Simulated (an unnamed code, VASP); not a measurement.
# BN in VASP and in the unnamed code

```xyz
4
Lattice="2.5043 0.0000 0.0000 -1.2522 2.1688 0.0000 0.0000 0.0000 7.0191" Properties=species:S:1:pos:R:3 pbc="T T T"
B     0.0000    1.4459    1.7548
B     1.2522    0.7229    5.2643
N     0.0000    1.4459    5.2643
N     1.2522    0.7229    1.7548
```

Alike in both runs: functional PBEsol; k mesh 12 × 12 × 4; occupations gaussian, width 0.02 eV; no spin polarisation.

The unnamed code relaxed the structure, and its values are those at the end. VASP's run is a single point on that final structure, the one shown.

```csv
,VASP,unnamed code
version,VASP 6.6.1,unnamed code
potentials or method,"VASP PAW PBE potentials, release 64 (B, N)","scalar-relativistic, plane waves, PAW"
plane-wave cutoff (eV),520,420
valence electrons in the cell,16,16
```

VASP gave:

| Property | Result |
| --- | --- |
| gap on the k mesh at the Fermi level (eV) | 4.26 |
| least direct gap on the mesh (eV) | 4.60 |
| pressure (GPa) | 0.3 |

Q: What did the unnamed code give for the same quantities?

A: gap on the k mesh at the Fermi level (eV): 4.27; least direct gap on the mesh (eV): 4.60; pressure (GPa): 0.0.

With one functional, cell and mesh, what is left measures potentials, basis and numerics.

Caveats: the PAW data sets were made with another functional, which shifts forces and pressure a little (VASP); this functional lacks dispersion, which binds the layers, so the pressure and a relaxed spacing across them are unreliable. PBEsol gaps usually lie below the measured ones, often by a third to a half. A k mesh can miss the band edges.

Run times:

- unnamed code: 11 s of wall time on 4 threads of an Arm Neoverse N1, started by `dft run input.yaml --threads 4 --pin off --max-ram 5120MiB --backend cpu --events-out ev --progress --plain --runs-dir out`.

Each time is that of a single run on a shared host, so it is rough. The unnamed code's time covers its whole relaxation, of 12 steps. The unnamed code was a development build.
